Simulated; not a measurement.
Clean, relaxed (111) surface of ZrN, space group Fm-3m (No. 225) (top face towards +c; atoms held fixed, by place in the list: 1, 2, 3):

```yaml
crystal:
  lattice:
    - [3.24296, 0.00000, 0.00000]
    - [-1.62148, 2.80849, 0.00000]
    - [0.00000, 0.00000, 24.94360]
  atoms:
    - { symbol: N, position: [0.33333, 0.66667, 0.34077] }
    - { symbol: Zr, position: [0.66667, 0.33333, 0.39385] }
    - { symbol: N, position: [0.00000, 0.00000, 0.44692] }
    - { symbol: Zr, position: [0.33333, 0.66667, 0.50025] }
    - { symbol: N, position: [0.66667, 0.33333, 0.54819] }
    - { symbol: Zr, position: [0.00000, 0.00000, 0.61560] }
    - { symbol: N, position: [0.33333, 0.66667, 0.64588] }
```

Level of theory: DFT r2SCAN, scalar-relativistic, plane waves, PAW. Settings: cutoff 500 eV, Γ-centred mesh 9×9×1 on the computed 7-atom cell, Gaussian smearing of 0.10 eV; no spin polarisation. The cell repeats along c with a dipole correction in the vacuum.

H2 is adsorbed on the top face, one adsorbate per 9.1 Å², and relaxed from 2 starting sites (fractions of a and b). The adsorption energy is E(slab + adsorbate) − E(slab) − E(free adsorbate, spin-polarised where open-shell). Heights count from the highest slab atom after relaxation. With the adsorbate the cell is lengthened along c to keep the vacuum.

| start | ends at | E_ads (eV) | height (Å) |
| --- | --- | --- | --- |
| top (N) at (0.33, 0.67) | not bound | -0.01 | 2.74 |
| hollow (N-Zr) at (0.67, 0.33) | not bound | -0.01 | 3.16 |

It doesn't bind at this level of theory (ends above -0.1 eV count as unbound; no dispersion correction). Neighbouring adsorbates stand only 3.2 Å apart, and their interaction, mostly repulsion this close, counts into E_ads, so a lone one may still bind weakly.

Each end is the local minimum or symmetric point that its start leads to. The slab is only 7.9 Å thick, so the energies aren't converged with thickness.

Wall time of the runs, where recorded: r2SCAN cell relaxation (2 atoms), 20 s on 2 threads; r2SCAN relaxation (4 runs, 2 to 9 atoms), 52 s to 4.4 min each on 1 to 4 threads. They ran on Intel Xeon 6975P-C (Granite Rapids) or Intel Xeon Platinum 8259CL (Skylake/Cascade Lake), where recorded. Launch command of the longest: `dft run input.yaml --threads 4 --pin off --max-ram 10240MiB --backend cpu --events-out ev --progress --plain --runs-dir out`. This isn't a like-for-like benchmark. Some hosts were shared, and the program was a development build.
